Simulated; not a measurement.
# ReSe2 (P-1): a series of runs

Aim: see how the results for ReSe2 move with the level of theory and the settings. Levels: LDA, PBEsol, RPBE. Tasks: band structure.

All numbers are computed with an electronic-structure code; they aren't measurements. Logs are shortened: lines on timing, memory, paths and dates and some standing lists are left out, and cuts for length are marked.

## (1) The structure

The typed cell holds 12 atoms: a = 6.606 Å, b = 6.720 Å, c = 6.727 Å, α = 91.82°, β = 104.93°, γ = 118.93°.

## (2) Band structure, LDA

input.yaml reads:

```yaml
crystal:
  lattice:
    - [6.6065, 0.0, 0.0]
    - [-3.2505440691, 5.881070261, 0.0]
    - [-1.7331874072, -1.2020717223, 6.3879812794]
  atoms:
    - { symbol: Re, position: [0.2526, 0.6973, 0.5057] }
    - { symbol: Re, position: [0.7474, 0.3027, 0.4943] }
    - { symbol: Re, position: [0.6962, 0.698, 0.5063] }
    - { symbol: Re, position: [0.3038, 0.302, 0.4937] }
    - { symbol: Se, position: [0.0107, 0.8779, 0.2911] }
    - { symbol: Se, position: [0.9893, 0.1221, 0.7089] }
    - { symbol: Se, position: [0.017, 0.638, 0.778] }
    - { symbol: Se, position: [0.983, 0.362, 0.222] }
    - { symbol: Se, position: [0.5125, 0.64, 0.7772] }
    - { symbol: Se, position: [0.4875, 0.36, 0.2228] }
    - { symbol: Se, position: [0.5107, 0.8779, 0.2911] }
    - { symbol: Se, position: [0.4893, 0.1221, 0.7089] }
hamiltonian:
  xc: lda
  pseudopotentials: { kind: paw }
kpoints:
  mp_grid: { grid: [5, 5, 4] }
  band_path:
    path:
      - [[0.0, 0.0, -0.5], [0.0, 0.0, 0.0], [0.0, 0.5, 0.0]]
      - [[0.0, 0.5, -0.5], [0.0, 0.0, 0.0], [0.5, -0.5, 0.0]]
      - [[0.5, -0.5, -0.5], [0.0, 0.0, 0.0], [0.5, 0.0, 0.0]]
      - [[0.5, 0.0, -0.5], [0.0, 0.0, 0.0]]
    npoints: 10
scf:
  occupations: { method: fermi_dirac, width: 0.05 }
  n_extra_bands: 30
output:
  forces: true
  stress: true
  eigenvalues: true
  fatbands: true
  write_density: true
  write_potential: true
  elf: true
  volumetric_format: npy
```

Potentials or basis: built-in PAW.

Started as:

```bash
$ dft run input.yaml --threads 4 --pin off --max-ram 11264MiB --backend cpu --events-out ev --progress --plain --runs-dir out
```

The log of the run:

```text
Warning: RAYON_NUM_THREADS=4 ignored (pool sized by the plan → 4); use --threads N
scf.n_extra_bands = 30 over 94 filled bands (N_el = 188.0): the run solves 124 bands
Engine: dft, x86_64-unknown-linux-gnu
Pseudopotentials: kind: paw
Pseudopotential: Re, paw, valence charge 15, recommended cutoff 420 eV (normal), Re.paw
Pseudopotential: Se, paw, valence charge 16, recommended cutoff 420 eV (normal), Se.paw
Functional definition: SPW92
  exchange = slater_x
  correlation = pw_c
Crystal: 12 atoms, lattice volume = 248.194 Å³
Basis set: ecut = 420 eV, 4849 PW (Γ)
Bands: 124, of which v1, the nominal top of the filled ones, is band 94 counted from 1 (93 counted from 0)
Symmetry: 2 space group operations
Space group: P-1 (ITA 2), of the structure as read, at distance tolerance 6.3e-5 Å
k-points: 51 of 100
Non-local potential: Re, projectors of the file, l = 0: 3, l = 1: 2, l = 2: 2, l = 3: 1
Non-local potential: Se, projectors of the file, l = 0: 2, l = 1: 2, l = 2: 3, l = 3: 1
PAW form: soft (Blöchl's): semilocal exchange-correlation on the pseudo side does not see the compensation charge
PAW frozen core: Re, regenerated for the run's functional, and the local potential with it (the file was generated under x = pbe(κ = 0.804, μ = 0.2195149727645171), c = pbe(β = 0.06672455060314922))
PAW frozen core: Se, regenerated for the run's functional, and the local potential with it (the file was generated under x = pbe(κ = 0.804, μ = 0.2195149727645171), c = pbe(β = 0.06672455060314922))
PAW one-centre angular grid: Re, 590 points (default); XC on 64 Gauss nodes
PAW one-centre angular grid: Se, 590 points (default); XC on 64 Gauss nodes
Initial density: superposition of atomic densities (neutral atoms: chi_scale 0, normalization atom), corrected by the library's trained network
Initial wavefunctions: pseudopotential atomic-orbital guess
Functional: x = slater, c = lda
SCF iter   1: F=—  HF=-85500.555449 eV  |F-HF|=—  |Δ(HF+E_count)|=         —  Δρ=8.06e-3  dr2=7.40e-2  ethr=1.77e-3  ⟨swp⟩=6.0  Hψ=23614  notcnv=0  defer=54
preconditioner: auto → Resta (q_TF=auto, 2.605 Å⁻¹)  ε∞=4.6  [insulator: Δε(μ)=0.723 eV  Ē_g=10.820 eV  σ=0.050 eV  W_gap=1.00  n_scr=74 (ndim 8)  ℏωp=20.5 eV  f_vac=0.080  D(μ)=0.00/eV (n_scr^D=0)  ε∞_Penn≈4.6]
SCF iter   2: F=—  HF=-85500.543887 eV  |F-HF|=—  |Δ(HF+E_count)|=   1.16e-2  Δρ=4.40e-3  dr2=2.13e-2  ethr=3.93e-5  ⟨swp⟩=2.0  Hψ=7497  notcnv=0  defer=620
SCF iter   3: F=—  HF=-85500.543141 eV  |F-HF|=—  |Δ(HF+E_count)|=   7.46e-4  Δρ=1.77e-3  dr2=1.80e-2  ethr=1.13e-5  ⟨swp⟩=2.0  Hψ=7387  notcnv=0  defer=620
SCF iter   4: F=—  HF=-85500.540953 eV  |F-HF|=—  |Δ(HF+E_count)|=   2.19e-3  Δρ=5.22e-4  dr2=1.20e-3  ethr=9.55e-6  ⟨swp⟩=2.0  Hψ=6369  notcnv=0  defer=620
SCF iter   5: F=—  HF=-85500.540868 eV  |F-HF|=—  |Δ(HF+E_count)|=   8.57e-5  Δρ=2.45e-4  dr2=2.83e-4  ethr=6.39e-7  ⟨swp⟩=2.0  Hψ=6689  notcnv=0  defer=620
SCF iter   6: F=—  HF=-85500.540841 eV  |F-HF|=—  |Δ(HF+E_count)|=   2.70e-5  Δρ=8.14e-5  dr2=1.93e-5  ethr=1.51e-7  ⟨swp⟩=2.0  Hψ=6232  notcnv=0  defer=620
SCF iter   7: F=—  HF=-85500.540654 eV  |F-HF|=—  |Δ(HF+E_count)|=   1.87e-4  Δρ=2.77e-5  dr2=3.03e-6  ethr=1.03e-8  ⟨swp⟩=2.0  Hψ=9235  notcnv=0  defer=691
SCF iter   8: F=—  HF=-85500.540655 eV  |F-HF|=—  |Δ(HF+E_count)|=   4.18e-7  Δρ=8.42e-6  dr2=3.05e-7  ethr=1.61e-9  ⟨swp⟩=2.5  Hψ=8744  notcnv=0  defer=691
SCF iter   9: F=-85500.540655 eV  HF=-85500.540655 eV  |F-HF|=1.87e-8  |Δ(HF+E_count)|=   1.33e-8  Δρ=2.75e-6  dr2=3.39e-8  ethr=5.32e-11  ⟨swp⟩=14.7  Hψ=48680  notcnv=0
SCF 1 converged in 9 iterations: F = -85500.540655 eV  dr2 = 3.39e-8
NSCF: frozen V_eff on 74 k-points
SCF converged after 9 iterations
Free energy (F): -85500.540655 eV
Harris-Foulkes:  -85500.540655 eV  (|F-HF|=1.87e-8)
Internal energy: -85500.540521 eV  (E = F + TS)
E sigma→0 (E₀):  -85500.540588 eV
Entropy (-TS):   -0.000134 eV (-0.011 meV/atom)
Fermi energy:    12.606107 eV
--- Per-component energies (eV) ---
  E_band       = -3630.653473
  E_kinetic    = 3129.529093
  E_local      = -25922.674241  (includes V_loc(G=0)·N_el)
  E_nonlocal   = -4486.258311
  E_hartree    = 12276.072979
  E_xc         = -2435.549043
  E_vxc        = -2011.308736  (∫ρ·V_xc dr)
  E_paw        = -48227.535236  (= ΣΔE_a)
  E_vpaw       = 1107.909447  (= ΣTr[D̂ρ^β])
  E_aug_tail   = -0.005067  (compensation charges beyond the density's cutoff)
  E_ewald      = -19853.135897
  E_core_change = 19.015203  (= ΣΔE_core)
  E_smearing   = -0.000134  (= −TS)
  E_closure    = -0.000000  (closes the sum)
  Σ components = -85500.540655   (vs F -85500.540655, Δ=0.00e0)
--- Forces (eV/Å), atoms counted from 1 ---
  atom   1  Re    -1.02066432    -1.03597533    -0.96030187
  atom   2  Re     1.02066432     1.03597533     0.96030187
  atom   3  Re     1.30542414     0.74714287     0.14815898
  atom   4  Re    -1.30542414    -0.74714287    -0.14815898
  atom   5  Se     0.16342467    -0.56808335     0.78362505
  atom   6  Se    -0.16342467     0.56808335    -0.78362505
  atom   7  Se    -0.31628870     0.43084309    -1.28006414
  atom   8  Se     0.31628870    -0.43084309     1.28006414
  atom   9  Se     0.61857562    -0.95100712     1.97949631
  atom  10  Se    -0.61857562     0.95100712    -1.97949631
  atom  11  Se    -0.40373035     1.25697824    -1.18351580
  atom  12  Se     0.40373035    -1.25697824     1.18351580
  max |Σ_I F_I| component: 0.00e0 eV/Å
--- Stress (GPa, compression-positive) ---
       -2.334296      -1.144286       1.217853
       -1.144286      -0.359555      -2.511650
        1.217853      -2.511650       1.746076
  P = ⅓ Tr σ = -0.3159 GPa (-3.159 kbar)
--- Band table (eV; the first three rows and the last of 51) ---
  k-point 0: bands = ["-68.0490", "-68.0154", "-68.0143", "-68.0106", "-36.1691", "-36.1673", "-36.1641", "-36.1636", "-36.1599", "-36.1599", "-36.1368", "-36.1354", "-36.1315", "-36.1310", "-36.0152", "-36.0151", "-36.0148", "-36.0148", "-35.9948", "-35.9938", "-35.9873", "-35.9871", "-35.9794", "-35.9792", "-35.8989", "-35.8985", "-35.8877", "-35.8875", "-35.8421", "-35.8407", "-35.8323", "-35.8323", "-35.8114", "-35.8114", "-35.4758", "-35.4757", "-35.4743", "-35.4741", "-35.4405", "-35.4401", "-35.4299", "-35.4291", "-35.4197", "-35.4190", "-30.2095", "-30.1678", "-30.0884", "-29.9955", "-29.9672", "-29.9413", "-29.9043", "-29.8845", "-29.8617", "-29.8050", "-29.7723", "-29.6632", "-3.1713", "-1.8226", "-1.4895", "-1.2542", "-1.0398", "-0.8808", "-0.5031", "-0.3623", "5.0391", "5.1799", "5.2554", "5.2689", "6.7234", "6.7881", "6.9011", "7.2128", "7.2891", "7.9057", "8.3167", "8.3280", "8.4309", "8.5009", "8.5400", "8.9865", "9.1492", "9.3707", "9.6760", "9.8509", "9.8805", "10.3865", "10.5208", "10.6552", "10.8974", "11.0247", "11.3079", "11.8979", "12.0306", "12.0639", "13.3064", "13.6536", "13.6611", "13.8763", "14.0440", "14.3512", "14.5626", "14.6434", "15.3059", "15.3223", "15.4365", "15.4970", "15.6557", "16.0328", "16.4538", "16.8794", "16.9755", "17.7958", "17.8943", "18.4668", "18.6530", "19.0383", "19.2485", "19.6874", "20.1026", "20.2246", "21.0840", "21.3775", "21.7716", "21.8793"]
  k-point 1: bands = ["-68.0490", "-68.0154", "-68.0143", "-68.0106", "-36.1691", "-36.1673", "-36.1640", "-36.1636", "-36.1599", "-36.1599", "-36.1367", "-36.1354", "-36.1314", "-36.1311", "-36.0152", "-36.0151", "-36.0149", "-36.0148", "-35.9947", "-35.9939", "-35.9873", "-35.9871", "-35.9794", "-35.9792", "-35.8989", "-35.8985", "-35.8877", "-35.8875", "-35.8421", "-35.8407", "-35.8324", "-35.8323", "-35.8114", "-35.8114", "-35.4758", "-35.4757", "-35.4743", "-35.4741", "-35.4405", "-35.4401", "-35.4299", "-35.4291", "-35.4197", "-35.4190", "-30.2095", "-30.1678", "-30.0884", "-29.9955", "-29.9672", "-29.9413", "-29.9043", "-29.8845", "-29.8617", "-29.8050", "-29.7723", "-29.6632", "-3.0850", "-1.9203", "-1.4732", "-1.2379", "-1.1495", "-0.8533", "-0.5016", "-0.3747", "5.0759", "5.1372", "5.1673", "5.6254", "6.6481", "6.7999", "7.0096", "7.1876", "7.4451", "7.9696", "8.2899", "8.3230", "8.4579", "8.5001", "8.6245", "8.8693", "9.1375", "9.2363", "9.5290", "9.6431", "9.8542", "10.3688", "10.5741", "10.6278", "10.7013", "11.2556", "11.3453", "11.7368", "12.0170", "12.0401", "13.1283", "13.6582", "13.6818", "13.8210", "14.0712", "14.3052", "14.5891", "14.9275", "15.1561", "15.4254", "15.5018", "15.6222", "15.7705", "15.9779", "16.4372", "16.5598", "16.9226", "17.3652", "18.1407", "18.5919", "19.0365", "19.2998", "19.5065", "19.8633", "20.0394", "20.3464", "20.5091", "20.8439", "21.7858", "22.3534"]
  k-point 2: bands = ["-68.0490", "-68.0154", "-68.0143", "-68.0106", "-36.1691", "-36.1673", "-36.1640", "-36.1636", "-36.1599", "-36.1599", "-36.1366", "-36.1355", "-36.1313", "-36.1312", "-36.0152", "-36.0150", "-36.0149", "-36.0148", "-35.9945", "-35.9941", "-35.9873", "-35.9872", "-35.9794", "-35.9792", "-35.8989", "-35.8985", "-35.8877", "-35.8875", "-35.8421", "-35.8407", "-35.8324", "-35.8323", "-35.8114", "-35.8114", "-35.4758", "-35.4757", "-35.4743", "-35.4741", "-35.4405", "-35.4401", "-35.4299", "-35.4291", "-35.4197", "-35.4190", "-30.2095", "-30.1678", "-30.0884", "-29.9955", "-29.9672", "-29.9413", "-29.9043", "-29.8845", "-29.8617", "-29.8050", "-29.7723", "-29.6632", "-2.9767", "-2.0500", "-1.4503", "-1.2669", "-1.1755", "-0.8588", "-0.4985", "-0.3876", "5.0240", "5.0582", "5.2051", "6.1547", "6.7197", "6.7682", "7.0118", "7.0705", "7.5881", "7.9169", "8.2219", "8.2469", "8.4796", "8.4904", "8.7608", "8.9036", "8.9107", "9.2447", "9.3234", "9.5996", "9.8238", "10.3819", "10.4902", "10.6135", "10.7326", "11.3202", "11.4794", "11.5136", "11.9696", "12.0537", "12.9839", "13.6706", "13.6752", "13.7528", "14.0683", "14.1846", "14.5697", "15.1466", "15.2098", "15.4570", "15.5705", "15.6018", "15.8987", "15.9096", "16.0877", "16.8294", "17.0646", "17.3054", "18.0048", "18.5610", "19.2192", "19.6185", "19.7493", "19.9754", "20.0029", "20.1453", "20.5869", "21.3690", "21.5848", "21.8514"]
  k-point 50: bands = ["-68.0483", "-68.0190", "-68.0113", "-68.0106", "-36.1691", "-36.1673", "-36.1640", "-36.1636", "-36.1599", "-36.1599", "-36.1367", "-36.1354", "-36.1314", "-36.1311", "-36.0152", "-36.0151", "-36.0149", "-36.0148", "-35.9947", "-35.9939", "-35.9873", "-35.9871", "-35.9794", "-35.9792", "-35.8989", "-35.8985", "-35.8877", "-35.8875", "-35.8421", "-35.8407", "-35.8324", "-35.8323", "-35.8114", "-35.8114", "-35.4758", "-35.4757", "-35.4743", "-35.4741", "-35.4405", "-35.4401", "-35.4299", "-35.4291", "-35.4197", "-35.4190", "-30.1989", "-30.1589", "-30.0502", "-30.0054", "-29.9768", "-29.9658", "-29.9052", "-29.8932", "-29.8794", "-29.7864", "-29.7768", "-29.6652", "-2.7210", "-1.8443", "-1.6541", "-1.3723", "-1.2371", "-1.0133", "-0.7223", "-0.3592", "5.6683", "5.7923", "5.8319", "6.1701", "6.4699", "6.6428", "6.9370", "7.2786", "7.4966", "7.6669", "7.9751", "8.0323", "8.1883", "8.4046", "8.6375", "8.9588", "8.9635", "9.0867", "9.3790", "9.5000", "9.8993", "10.0289", "10.1989", "10.5747", "10.6847", "10.9119", "11.0757", "11.3169", "11.8584", "12.0037", "13.0572", "13.4767", "13.6254", "13.8434", "13.9055", "14.2146", "14.2670", "14.4062", "14.5983", "14.9078", "15.2548", "15.5544", "15.8085", "16.0148", "17.2969", "17.9029", "17.9895", "18.4638", "19.4746", "19.6717", "19.8311", "20.2310", "20.4521", "20.7563", "20.8976", "21.0007", "21.0403", "21.1981", "21.2962", "21.6643"]
```

Wall time 100 s (4 threads of Intel Xeon at 2.50GHz (Skylake/Cascade Lake), shared host); peak memory 2 GiB.

Results:

```
Free energy             : -85500.5407 eV
Pressure                : -0.3 GPa
Largest force           : 2.282 eV/Å
Band gap on the k mesh  : 0.69 eV, indirect (least direct gap 0.87 eV)
Band gap along the path : 0.67 eV, indirect (least direct gap 0.93 eV)
```

Forces in eV/Å, atoms in the order of the input:
```
Re  -1.021 -1.036 -0.960
Re   1.021  1.036  0.960
Re   1.305  0.747  0.148
Re  -1.305 -0.747 -0.148
Se   0.163 -0.568  0.784
Se  -0.163  0.568 -0.784
Se  -0.316  0.431 -1.280
Se   0.316 -0.431  1.280
Se   0.619 -0.951  1.979
Se  -0.619  0.951 -1.979
Se  -0.404  1.257 -1.184
Se   0.404 -1.257  1.184
```

Levels at the corners of the path, in eV from the valence-band top:
```tsv
point	band 91	band 92	band 93	band 94	band 95	band 96	band 97	band 98
X	-0.77	-0.73	-0.28	-0.19	0.74	1.42	1.43	1.51
Γ	-0.94	-0.35	-0.22	-0.18	1.06	1.41	1.41	1.63
Y	-1.41	-1.04	-0.66	-0.23	1.07	1.09	1.28	1.53
L	-1.38	-0.77	-0.53	-0.40	0.94	1.27	1.29	1.52
Γ	-0.94	-0.35	-0.22	-0.18	1.06	1.41	1.41	1.63
Z	-0.95	-0.87	-0.81	-0.49	0.67	1.10	1.30	1.35
N	-1.40	-0.96	-0.72	-0.34	0.79	1.19	1.28	1.62
Γ	-0.94	-0.35	-0.22	-0.18	1.06	1.41	1.41	1.63
M	-1.22	-1.16	-0.62	-0.21	0.92	1.05	1.18	1.36
R	-0.92	-0.87	-0.49	-0.07	1.09	1.13	1.17	1.37
Γ	-0.94	-0.35	-0.22	-0.18	1.06	1.41	1.41	1.63
```

Caveat: spin-orbit coupling is left out, which moves the levels of the heavy elements; the PAW data sets come from PBE, with cores solved anew for the run's functional, which leaves a small shift of forces and pressure; forces of over 1 eV/Å show positions far from the minimum, so gaps and moduli don't describe the material at rest.

[end of part 1 of 2]
